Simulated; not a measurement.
GaGeTe:

```
CELL_PARAMETERS angstrom
2.03608 1.17553 12.00491
-2.03608 1.17553 12.00491
0.00000 -2.35107 12.00491
ATOMIC_POSITIONS crystal
Te 0.88637 0.88637 0.88637
Te 0.11363 0.11363 0.11363
Ge 0.67776 0.67776 0.67776
Ge 0.32224 0.32224 0.32224
Ga 0.74541 0.74541 0.74541
Ga 0.25459 0.25459 0.25459
```

The cell is a database's computed one.

Base run:

```yaml
Program: an electronic-structure code
Functional: LDA
Potentials_or_basis: built-in PAW
Cutoff: 420 eV
Density_cutoff: 1680 eV
k_mesh: 8 × 8 × 8
Occupations: fermi-dirac, width 0.05 eV
Spin: no spin polarisation
```

Its results: band gap on the k mesh 0.11 eV, direct; pressure -2.1 GPa; largest force 0.131 eV/Å.

Task: After a change of settings the same cell gave: band gap on the k mesh 0.60 eV, direct; pressure -0.1 GPa; largest force 0.011 eV/Å. Which change was it?
A. functional from LDA to PBEsol; spin from no spin polarisation to spin-orbit coupling, no magnetisation; potential files from those of the base run to others of the same set
B. functional from LDA to PBEsol
C. functional from LDA to r2SCAN; cutoff from 420 eV to 500 eV; density cutoff from 1680 eV to 2000 eV
D. occupations from fermi-dirac, width 0.05 eV to fixed; potential files from those of the base run to others of the same set

Result: C.

r2SCAN gives the wider gap, since meta-GGAs in the generalised Kohn-Sham scheme recover part of the derivative discontinuity.

Caveats: spin-orbit coupling is left out, which moves the levels of the heavy elements; the PAW data sets come from PBE, with cores solved anew for the run's functional, which leaves a small shift of forces and pressure.

Not every run made on this cell is shown here.

Run times: 8 timed runs behind this (inputs of 6 atoms) took 14 s to 11 min of wall time each (median 23 s), on 2 threads of various AMD EPYC, Arm Neoverse and Intel Xeon processors, plus one NVIDIA H100 GPU for one of the runs. Among them: PBEsol band structure, 15 s on 2 threads; PBEsol band structure with spin-orbit coupling, 9.8 min on 2 threads. Each time covers all that its run computed. The hosts were shared with other jobs. The program was a development build.
